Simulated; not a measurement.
The system is TiNi.

```
Ni Ti
1.0
     2.79989    0.00000    0.00000
    -0.00131    4.17109    0.00000
    -0.45186   -0.00906    4.64906
Ni Ti
2 2
Cartesian
  -0.0221 1.0389 0.8278
  2.3688 3.1231 3.8213
  1.4496 3.1238 1.3404
  0.8971 1.0382 3.3086
```

The cell is a database's computed one.

Program: an electronic-structure code. Alike in all runs: task band structure; potentials or basis all-electron LAPW, scalar-relativistic; spin collinear, ferromagnetic start; cell as given; k mesh 10 × 7 × 6; smearing fermi-dirac 0.05 eV; basis error allowed 0.002 eV/atom.

**Question.** Order these runs on this cell by their pressure, lowest first.
A. level PBEsol; cutoff (eV) 272
B. level LDA; cutoff (eV) 271
C. level r2SCAN; cutoff (eV) 272

**Answer.** B (-12.0 GPa), A (-6.5 GPa), C (-3.7 GPa).

Caveats: the starting moments weren't kept.

Wall-clock times with 4 atoms in the input: LDA band structure, 88 s; PBEsol band structure, 96 s; r2SCAN band structure, 2.8 min. They ran on 4 threads of Arm Neoverse V2. This isn't a like-for-like benchmark. The hosts were shared, and the program was a development build.
